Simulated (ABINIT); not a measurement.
# WO3 (Pm-3m) in ABINIT: convergence with cutoff

Aim: find how far cutoff must go before the results for WO3 settle, at BLYP. This setting moves, with any that are tied to it; all else stays.

All numbers are computed with ABINIT 10.8.3 (patched build); they aren't measurements. Logs are shortened: lines on timing, memory, paths and dates and some standing lists are left out, and cuts for length are marked. The log counts tension as positive stress, the text compression.

### Step 1. Starting point

It takes space group Pm-3m (No. 221, cubic). The conventional cell has a = 3.806 Å, b = 3.806 Å, c = 3.806 Å, α = 90.00°, β = 90.00°, γ = 90.00°. W (site symmetry m-3m) has 6 O at 1.90 Å as nearest neighbours. O (site symmetry 4/mmm) is surrounded by 2 W at 1.90 Å.

The cell comes from a database or a generator and needn't be the stable form of this composition.

### Step 2. With cutoff 16 Ha

run.abi

```
# Pseudopotentials
pp_dirpath "./"
pseudos "74_W_14_2.3_2.5_pbe_n_v1.0.psp8, 08_O_6_1.2_1.4_pbe_n_v1.0.psp8"

# Structure
acell 7.1926845517 7.1926845517 7.1926845517
rprim
     1.0000000000     0.0000000000     0.0000000000
     0.0000000000     1.0000000000     0.0000000000
     0.0000000000     0.0000000000     1.0000000000
ntypat 2
znucl 74 8
natom 4
typat 1 2 2 2
xred
     0.0000000000     0.0000000000     0.0000000000
     0.5000000000     0.0000000000     0.0000000000
     0.0000000000     0.5000000000     0.0000000000
     0.0000000000     0.0000000000     0.5000000000

# Plane-wave basis
ecut 16.0

# k points
kptopt 1
ngkpt 7 7 7
nshiftk 1
shiftk 0.0 0.0 0.0

# Exchange and correlation
ixc -106131

# Bands and occupations
nband 20
occopt 6
tsmear 0.00183747

# SCF cycle
nstep 100
tolvrs 1.0e-10

# Output
iomode 3
prtwf 0
prtden 0
prteig 0
prtebands 0
enunit 1
```

Potentials or basis: SPMS NC PBE v1.0.

Run with:

```
$ abinit run.abi > log 2>&1
```

run.abo:

```text
.Version 10.8.3 of ABINIT
 Symmetries : space group Pm -3 m (#221); Bravais cP (primitive cubic)
================================================================================
 Values of the parameters that define the memory need of the present run
     intxc =       0    ionmov =       0      iscf =       7    lmnmax =       8
     lnmax =       8     mgfft =      27  mpssoang =       4    mqgrid =    3001
     natom =       4  nloc_mem =       1    nspden =       1   nspinor =       1
    nsppol =       1      nsym =      48    n1xccc =    2501    ntypat =       2
    occopt =       6   xclevel =       2
       mpw =        1147          nfft =       19683          nkpt =          20
================================================================================
================================================================================

--------------------------------------------------------------------------------
------------- Echo of variables that govern the present computation ------------
--------------------------------------------------------------------------------
 -outvars: echo values of preprocessed input variables --------
            acell      7.1926845517E+00  7.1926845517E+00  7.1926845517E+00 Bohr
              amu      1.83850000E+02  1.59994000E+01
             ecut      1.60000000E+01 Hartree
           enunit           1
              ixc     -106131
         kptrlatt        7    0    0      0    7    0      0    0    7
          kptrlen      5.03487919E+01
            natom           4
            nband          20
            ngfft          27      27      27
             nkpt          20
            nstep         100
             nsym          48
           ntypat           2
           occopt           6
           prtden           0
        prtebands           0
           prteig           0
            prtwf           0
          spgroup         221
           tolvrs      1.00000000E-10
           tsmear      1.83747000E-03 Hartree
            typat      1  2  2  2
           xangst      0.0000000000E+00  0.0000000000E+00  0.0000000000E+00
                       1.9031023737E+00  0.0000000000E+00  0.0000000000E+00
                       0.0000000000E+00  1.9031023737E+00  0.0000000000E+00
                       0.0000000000E+00  0.0000000000E+00  1.9031023737E+00
            xcart      0.0000000000E+00  0.0000000000E+00  0.0000000000E+00
                       3.5963422759E+00  0.0000000000E+00  0.0000000000E+00
                       0.0000000000E+00  3.5963422759E+00  0.0000000000E+00
                       0.0000000000E+00  0.0000000000E+00  3.5963422759E+00
             xred      0.0000000000E+00  0.0000000000E+00  0.0000000000E+00
                       5.0000000000E-01  0.0000000000E+00  0.0000000000E+00
                       0.0000000000E+00  5.0000000000E-01  0.0000000000E+00
                       0.0000000000E+00  0.0000000000E+00  5.0000000000E-01
            znucl       74.00000    8.00000

================================================================================

 chkinp: Checking input parameters for consistency.
[... 111 lines left out ...]

 Mean square residual over all n,k,spin=   20.594E-07; max=  82.059E-05
 reduced coordinates (array xred) for    4 atoms
       0.000000000000      0.000000000000      0.000000000000
       0.500000000000      0.000000000000      0.000000000000
       0.000000000000      0.500000000000      0.000000000000
       0.000000000000      0.000000000000      0.500000000000
 rms dE/dt=  0.0000E+00; max dE/dt=  0.0000E+00; dE/dt below (all hartree)
    1       0.000000000000      0.000000000000      0.000000000000
    2       0.000000000000      0.000000000000      0.000000000000
    3       0.000000000000      0.000000000000      0.000000000000
    4       0.000000000000      0.000000000000      0.000000000000

 cartesian coordinates (angstrom) at end:
    1      0.00000000000000     0.00000000000000     0.00000000000000
    2      1.90310237369576     0.00000000000000     0.00000000000000
    3      0.00000000000000     1.90310237369576     0.00000000000000
    4      0.00000000000000     0.00000000000000     1.90310237369576

 cartesian forces (hartree/bohr) at end:
    1     -0.00000000000000    -0.00000000000000    -0.00000000000000
    2     -0.00000000000000    -0.00000000000000    -0.00000000000000
    3     -0.00000000000000    -0.00000000000000    -0.00000000000000
    4     -0.00000000000000    -0.00000000000000    -0.00000000000000
 frms,max,avg= 0.0000000E+00 0.0000000E+00   0.000E+00  0.000E+00  0.000E+00 h/b

 cartesian forces (eV/Angstrom) at end:
    1     -0.00000000000000    -0.00000000000000    -0.00000000000000
    2     -0.00000000000000    -0.00000000000000    -0.00000000000000
    3     -0.00000000000000    -0.00000000000000    -0.00000000000000
    4     -0.00000000000000    -0.00000000000000    -0.00000000000000
 frms,max,avg= 0.0000000E+00 0.0000000E+00   0.000E+00  0.000E+00  0.000E+00 e/A
 length scales=  7.192684551700  7.192684551700  7.192684551700 bohr
              =  3.806204747392  3.806204747392  3.806204747392 angstroms
 Fermi (or HOMO) energy (eV) =   1.68848   Average Vxc (eV)= -10.08056
 Eigenvalues (   eV  ) for nkpt=  20  k points:
 kpt#   1, nband= 20, wtk=  0.00292, kpt=  0.0000  0.0000  0.0000 (reduced coord)
 -73.59682  -37.76110  -37.76110  -37.76110  -18.35581  -17.64245  -17.64245   -1.74741
  -1.74741   -1.74741    0.09101    0.09101    0.09101    0.30216    0.30216    0.30216
   1.94199    1.94199    1.94199    6.63918
 prteigrs : prtvol=0 or 1, do not print more k-points.

--- !EnergyTerms
iteration_state     : {dtset: 1, }
comment             : Components of total free energy in Hartree
kinetic             :  5.04325243556035E+01
hartree             :  3.63900596136151E+01
xc                  : -2.81160543235630E+01
Ewald energy        : -7.20671787295565E+01
psp_core            :  5.93485840811421E+00
local_psp           : -1.00422877540789E+02
non_local_psp       : -1.68184584256823E+01
internal            : -1.24667126642258E+02
'-kT*entropy'       :  2.01126154291508E-15
total_energy        : -1.24667126642258E+02
total_energy_eV     : -3.39236533523910E+03
band_energy         : -1.88396748406802E+01
...

 Cartesian components of stress tensor (hartree/bohr^3)
  sigma(1 1)=  4.32860576E-03  sigma(3 2)=  0.00000000E+00
  sigma(2 2)=  4.32860576E-03  sigma(3 1)=  0.00000000E+00
  sigma(3 3)=  4.32860576E-03  sigma(2 1)=  0.00000000E+00

-Cartesian components of stress tensor (GPa)         [Pressure= -1.2735E+02 GPa]
- sigma(1 1)=  1.27351978E+02  sigma(3 2)=  0.00000000E+00
- sigma(2 2)=  1.27351978E+02  sigma(3 1)=  0.00000000E+00
- sigma(3 3)=  1.27351978E+02  sigma(2 1)=  0.00000000E+00

== END DATASET(S) ==============================================================
================================================================================

 -outvars: echo values of variables after computation  --------
            acell      7.1926845517E+00  7.1926845517E+00  7.1926845517E+00 Bohr
           etotal     -1.2466712664E+02
            fcart     -0.0000000000E+00 -0.0000000000E+00 -0.0000000000E+00
                      -0.0000000000E+00 -0.0000000000E+00 -0.0000000000E+00
                      -0.0000000000E+00 -0.0000000000E+00 -0.0000000000E+00
                      -0.0000000000E+00 -0.0000000000E+00 -0.0000000000E+00
           strten      4.3286057628E-03  4.3286057628E-03  4.3286057628E-03
                       0.0000000000E+00  0.0000000000E+00  0.0000000000E+00
           xangst      0.0000000000E+00  0.0000000000E+00  0.0000000000E+00
                       1.9031023737E+00  0.0000000000E+00  0.0000000000E+00
                       0.0000000000E+00  1.9031023737E+00  0.0000000000E+00
                       0.0000000000E+00  0.0000000000E+00  1.9031023737E+00
             xred      0.0000000000E+00  0.0000000000E+00  0.0000000000E+00
                       5.0000000000E-01  0.0000000000E+00  0.0000000000E+00
                       0.0000000000E+00  5.0000000000E-01  0.0000000000E+00
                       0.0000000000E+00  0.0000000000E+00  5.0000000000E-01
 Calculation completed.
```

It took 20 s on 1 thread of Arm Neoverse V1, shared host; peak memory 0.06 GiB.

Results:

```yaml
Free_energy: -3392.3653 eV
Band_gap_on_the_k_mesh: 0.53 eV, indirect (least direct gap 1.64 eV)
Valence_electrons_inside_the_program's_atomic_spheres: W 10.00; O 6.31
```

### Step 3. With cutoff 20 Ha

Changes to run.abi since step 2:

```diff
@@ -21,3 +21,3 @@
 # Plane-wave basis
-ecut 16.0
+ecut 20.0
```

Potentials or basis: SPMS NC PBE v1.0.

Run with:

```
$ abinit run.abi > log 2>&1
```

It took 23 s on 1 thread of Arm Neoverse V1, shared host; peak memory 0.07 GiB.

It converged, with:

```yaml
Free_energy: -3404.5897 eV
Band_gap_on_the_k_mesh: 0.68 eV, indirect (least direct gap 1.74 eV)
Valence_electrons_inside_the_program's_atomic_spheres: W 10.02; O 6.40
```

### Step 4. With cutoff 24 Ha

Changes to run.abi since step 3:

```diff
@@ -21,3 +21,3 @@
 # Plane-wave basis
-ecut 20.0
+ecut 24.0
```

Run with:

```
$ abinit run.abi > log 2>&1
```

Run time: 30 s. Hardware: 1 thread of Arm Neoverse V1, shared host; peak memory 0.07 GiB.

Results (log left out):

```yaml
Free_energy: -3409.8454 eV
Band_gap_on_the_k_mesh: 0.75 eV, indirect (least direct gap 1.78 eV)
Valence_electrons_inside_the_program's_atomic_spheres: W 9.92; O 6.36
```

### Step 5. With cutoff 28 Ha

Changes to run.abi since step 4:

```diff
@@ -21,3 +21,3 @@
 # Plane-wave basis
-ecut 24.0
+ecut 28.0
```

Run with:

```
$ abinit run.abi > log 2>&1
```

Run time: 39 s. Hardware: 1 thread of Arm Neoverse V1, shared host; peak memory 0.08 GiB.

It converged, with:

```
Free energy                                           : -3411.7726 eV
Band gap on the k mesh                                : 0.74 eV, indirect (least direct gap 1.75 eV)
Valence electrons inside the program's atomic spheres : W 9.90; O 6.35
```

### Step 6. With cutoff 34 Ha

Changes to run.abi since step 5:

```diff
@@ -21,3 +21,3 @@
 # Plane-wave basis
-ecut 28.0
+ecut 34.0
```

Potentials or basis: SPMS NC PBE v1.0.

Run with:

```
$ abinit run.abi > log 2>&1
```

It took 57 s on 1 thread of Arm Neoverse V1, shared host; peak memory 0.09 GiB.

It converged, with:

```yaml
Free_energy: -3412.4962 eV
Band_gap_on_the_k_mesh: 0.76 eV, indirect (least direct gap 1.76 eV)
Valence_electrons_inside_the_program's_atomic_spheres: W 9.92; O 6.36
```

### Step 7. With cutoff 40 Ha

Changes to run.abi since step 6:

```diff
@@ -21,3 +21,3 @@
 # Plane-wave basis
-ecut 34.0
+ecut 40.0
```

Run with:

```
$ abinit run.abi > log 2>&1
```

It took 80 s on 1 thread of Arm Neoverse V1, shared host; peak memory 0.1 GiB.

Results (log left out):

| Quantity | Value |
| --- | --- |
| Free energy | -3412.5708 eV |
| Pressure | 8.9 GPa |
| Band gap on the k mesh | 0.76 eV, indirect (least direct gap 1.76 eV) |
| Valence electrons inside the program's atomic spheres | W 9.94; O 6.35 |

### Step 8. With cutoff 46 Ha

Changes to run.abi since step 7:

```diff
@@ -21,3 +21,3 @@
 # Plane-wave basis
-ecut 40.0
+ecut 46.0
```

Run with:

```
$ abinit run.abi > log 2>&1
```

Wall time 92 s (1 thread of Arm Neoverse V1, shared host); peak memory 0.11 GiB.

The run converged. Its results:

| Quantity | Value |
| --- | --- |
| Free energy | -3412.5739 eV |
| Pressure | 9.0 GPa |
| Band gap on the k mesh | 0.76 eV, indirect (least direct gap 1.76 eV) |
| Valence electrons inside the program's atomic spheres | W 9.94; O 6.35 |

### Step 9. With cutoff 54 Ha

Changes to run.abi since step 8:

```diff
@@ -21,3 +21,3 @@
 # Plane-wave basis
-ecut 46.0
+ecut 54.0
```

Potentials or basis: SPMS NC PBE v1.0.

Run with:

```
$ abinit run.abi > log 2>&1
```

Run time: 1.9 min. Hardware: 1 thread of Arm Neoverse V1, shared host; peak memory 0.12 GiB.

It converged, with:

```yaml
Free_energy: -3412.5742 eV
Pressure: 9.0 GPa
Band_gap_on_the_k_mesh: 0.76 eV, indirect (least direct gap 1.76 eV)
Valence_electrons_inside_the_program's_atomic_spheres: W 9.94; O 6.37
```

### Step 10. With cutoff 64 Ha

Changes to run.abi since step 9:

```diff
@@ -21,3 +21,3 @@
 # Plane-wave basis
-ecut 54.0
+ecut 64.0
```

Run with:

```
$ abinit run.abi > log 2>&1
```

Run time: 2.7 min. Hardware: 1 thread of Arm Neoverse V1, shared host; peak memory 0.15 GiB.

It converged, with:

* Free energy: -3412.5743 eV
* Pressure: 9.0 GPa
* Band gap on the k mesh: 0.76 eV, indirect (least direct gap 1.76 eV)
* Valence electrons inside the program's atomic spheres: W 9.93; O 6.36

### Step 11. Result

```csv
cutoff,energy less the tightest run (meV/atom),gap on the mesh (eV),SCF cycles,CPU time (s),peak memory (GiB)
16 Ha,5052.24,0.531,14,20,0.06
20 Ha,1996.14,0.683,11,23,0.07
24 Ha,682.21,0.749,12,30,0.07
28 Ha,200.43,0.744,11,39,0.08
34 Ha,19.53,0.759,12,57,0.09
40 Ha,0.86,0.759,12,80,0.1
46 Ha,0.09,0.759,12,92,0.11
54 Ha,0.02,0.759,12,110,0.12
64 Ha,0.00,0.759,12,160,0.15
```

Against the tightest run, the energy stays within 1 meV/atom from 40 Ha on; the gap on the mesh stays within 0.01 eV from 34 Ha on. The tightest run that finished is the yardstick and may itself not be fully converged.

Caveats: the potentials were made for another functional, which shifts forces and pressure; spin-orbit coupling is left out, which moves the levels of the heavy elements; an odd mesh through Γ misses points on the zone boundary, where band edges often lie.
